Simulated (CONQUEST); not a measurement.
A run of CONQUEST 1.3 is set up as follows.

Conquest_input

```
IO.Title Te2W
IO.Coordinates coords.dat
IO.FractionalAtomicCoords F
IO.Iprint 2
IO.Iprint_init 1
General.NumberOfSpecies 2
General.PseudopotentialType hamann
General.DistanceUnits A
AtomMove.TypeOfRun static
AtomMove.FullStress T
Grid.GridCutoff 100
DM.SolutionMethod diagon
Diag.MPMesh T
Diag.GammaCentred T
Diag.MPMeshX 6
Diag.MPMeshY 4
Diag.MPMeshZ 2
Diag.kT 0.00367493
minE.SCTolerance 1e-6
Diag.SmearingType 1
Diag.MPOrder 1
SC.MaxIters 100
IO.AtomChargeOutput T
SC.KerkerPreCondition T
SC.KerkerFactor 0.3
SC.LinearMixingFactor 0.3
IO.writeDOS T
IO.write_proj_DOS T
IO.DumpChargeDensity T
IO.DumpTotPot T
%block ChemicalSpeciesLabel
1 183.850 W
2 127.600 Te
%endblock
```

File coords.dat:

```
    3.5134117380     0.0000000000     0.0000000000
    0.0000000000     6.0854076390     0.0000000000
    0.0000000000     0.0000000000    14.6465629170
12
  0.0000000000   2.0284692110   3.6616407293 1 T T T
  1.7567058690   5.0711730305   3.6616407293 1 T T T
  0.0000000000   4.0569384280  10.9849221878 1 T T T
  1.7567058690   1.0142346085  10.9849221878 1 T T T
  0.0000000000   4.0569384280   5.4311666927 2 T T T
  1.7567058690   1.0142346085   5.4311666927 2 T T T
  0.0000000000   2.0284692110   9.2153962243 2 T T T
  1.7567058690   5.0711730305   9.2153962243 2 T T T
  0.0000000000   2.0284692110  12.7544481512 2 T T T
  1.7567058690   5.0711730305  12.7544481512 2 T T T
  0.0000000000   4.0569384280   1.8921147658 2 T T T
  1.7567058690   1.0142346085   1.8921147658 2 T T T
```

The input Conquest_input (lines added for PostProcessCQ):

```
Process.Job pdos
Process.min_DOS_E -0.6235
Process.max_DOS_E 0.1765
Process.sigma_DOS 0.003
Process.n_DOS 401
Process.pDOS_l_resolved T
```

Potentials or basis: PseudoDojo NC LDA, SZ, grid cutoff 100 Ha.

The run is started by

```console
$ Conquest
$ PostProcessCQ   # after the lines are added to Conquest_input
```

Estimate the band gap on the k mesh.

0.64 eV.

Estimate the Mulliken charges.

W +0.02; Te -0.01 e.

States per cell in windows of 0.5 eV (zero at the valence-band top; states under -8 eV left out):
| from (eV) | total | Te_p | W_d | W_s | Te_s | W_p | Te_d |
| --- | --- | --- | --- | --- | --- | --- | --- |
| -8.0 | 0.00 | 0.00 | 0.00 | 0.00 | 0.00 | 0.00 | 0.00 |
| -7.5 | 0.00 | 0.00 | 0.00 | 0.00 | 0.00 | 0.00 | 0.00 |
| -7.0 | 0.66 | 0.43 | 0.07 | 0.14 | 0.02 | 0.00 | 0.00 |
| -6.5 | 2.90 | 1.78 | 0.49 | 0.51 | 0.11 | 0.00 | 0.00 |
| -6.0 | 3.07 | 1.78 | 0.78 | 0.35 | 0.15 | 0.00 | 0.00 |
| -5.5 | 4.43 | 2.93 | 1.28 | 0.08 | 0.13 | 0.01 | 0.00 |
| -5.0 | 2.73 | 1.79 | 0.57 | 0.18 | 0.18 | 0.01 | 0.00 |
| -4.5 | 3.63 | 1.97 | 0.98 | 0.28 | 0.39 | 0.01 | 0.00 |
| -4.0 | 5.53 | 3.23 | 1.76 | 0.18 | 0.34 | 0.01 | 0.01 |
| -3.5 | 6.31 | 3.62 | 2.45 | 0.05 | 0.17 | 0.01 | 0.01 |
| -3.0 | 3.38 | 1.84 | 1.43 | 0.04 | 0.06 | 0.00 | 0.00 |
| -2.5 | 4.18 | 2.07 | 2.02 | 0.04 | 0.04 | 0.01 | 0.00 |
| -2.0 | 6.35 | 3.87 | 2.03 | 0.04 | 0.40 | 0.01 | 0.00 |
| -1.5 | 5.11 | 2.85 | 2.04 | 0.03 | 0.18 | 0.01 | 0.00 |
| -1.0 | 6.39 | 2.77 | 3.41 | 0.06 | 0.13 | 0.01 | 0.00 |
| -0.5 | 1.29 | 0.53 | 0.70 | 0.01 | 0.05 | 0.00 | 0.00 |
| 0.0 | 0.04 | 0.01 | 0.03 | 0.00 | 0.00 | 0.00 | 0.00 |
| 0.5 | 0.34 | 0.01 | 0.29 | 0.04 | 0.00 | 0.00 | 0.00 |
| 1.0 | 3.67 | 0.52 | 2.97 | 0.17 | 0.00 | 0.00 | 0.00 |
| 1.5 | 6.38 | 1.77 | 4.38 | 0.21 | 0.02 | 0.00 | 0.00 |
| 2.0 | 3.89 | 1.53 | 2.28 | 0.05 | 0.03 | 0.00 | 0.00 |
| 2.5 | 4.82 | 2.31 | 2.44 | 0.01 | 0.06 | 0.00 | 0.00 |
| 3.0 | 3.75 | 1.95 | 1.77 | 0.00 | 0.03 | 0.00 | 0.00 |
| 3.5 | 3.34 | 1.81 | 1.50 | 0.00 | 0.03 | 0.00 | 0.00 |
| 4.0 | 4.55 | 2.23 | 2.24 | 0.02 | 0.07 | 0.00 | 0.00 |
| 4.5 | 1.43 | 0.62 | 0.65 | 0.12 | 0.03 | 0.00 | 0.00 |
| 5.0 | 0.31 | 0.10 | 0.01 | 0.19 | 0.00 | 0.00 | 0.00 |
| 5.5 | 0.55 | 0.20 | 0.03 | 0.32 | 0.01 | 0.00 | 0.00 |
| 6.0 | 1.65 | 0.61 | 0.08 | 0.94 | 0.02 | 0.00 | 0.00 |
| 6.5 | 1.62 | 0.58 | 0.09 | 0.93 | 0.03 | 0.00 | 0.00 |
| 7.0 | 1.35 | 0.46 | 0.06 | 0.79 | 0.04 | 0.00 | 0.00 |
| 7.5 | 1.84 | 0.62 | 0.08 | 1.08 | 0.06 | 0.00 | 0.00 |

Caveat: the log labels positions in bohr as Å; the atomic basis is small; spin-orbit coupling is left out, which moves the levels of the heavy elements; the basis of atomic orbitals isn't converged, which shifts pressures, moduli and gaps. A k mesh can miss the band edges.

The CONQUEST run behind this needed 70 s on one thread of Intel Xeon Platinum 8259CL (Skylake/Cascade Lake). Launch command: `Conquest, then PostProcessCQ with the Process lines added to Conquest_input`. The host was shared with other jobs.
